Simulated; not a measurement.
Relaxing SnS

Level of theory: DFT, PBE, scalar-relativistic, no spin polarisation; plane waves to 420 eV with PAW datasets, 10×10×8 k-mesh, Gaussian smearing of 0.05 eV; PAW files: the program's generated set soft_2.

The chain of runs began from a measured cell (COD), expanded in volume. Of that entry: the cell was measured well above room temperature. The relaxation kept the space group but changed the cell's proportions, one axis by 3 % at equal volume, so the results may not describe the measured structure.

The first cell:

```
Sn S
1.0
     2.08089   -5.75907    0.00000
     2.08089    5.75907    0.00000
     0.00000    0.00000    4.19088
Sn S
2 2
Direct
  0.88000 0.12000 0.25000
  0.12000 0.88000 0.75000
  0.65100 0.34900 0.25000
  0.34900 0.65100 0.75000
```

The steps in volume:

```csv
run,level,k-mesh,kind,V (Å³/atom),P (GPa),E − E(final) (meV/atom),gap on the mesh (eV)
1,PBE,10×10×8,cell and atoms relaxed,25.06,0.0,0.0,0.39
```

The cell is relaxed to zero pressure at this level.

The final structure (symmetry read at 0.01 Å). Symmetry: Cmcm, No. 63, orthorhombic system. Conventional cell: a = 4.118 Å, b = 11.820 Å, c = 4.119 Å, α = 90.00°, β = 90.00°, γ = 90.00°. Sn (site symmetry m2m) has 5 S at 2.60 to 2.93 Å as nearest neighbours. Around S (site symmetry m2m) lie 5 Sn at 2.60 to 2.93 Å. (Neighbours are counted to 15 % beyond the shortest distance.)

```csv
atom,site,symmetry,x,y,z
Sn,4c,m2m,0.5000,0.6283,0.2500
S,4c,m2m,0.5000,0.8483,0.2500
```

At the final geometry the gap, band path included, is 0.38 eV. Against the elements' standard states, run alike and uncorrected, the formation energy is -0.46 eV/atom. The runs in the table took roughly 2.2 core-minutes.

**What lies behind the numbers.**

Bader charges against formal ones: Sn +0.99 (+2), S −0.99 (−2). The cations give up 49 % of the formal charge; Bader charges stay under formal ones because the anions' density reaches into the cations' basins, the more so the higher the formal charge and the softer the anion.

Hardware used for the timed runs behind this: 4 threads of Arm Neoverse V2. The hosts were shared with other jobs. The program was a development build.
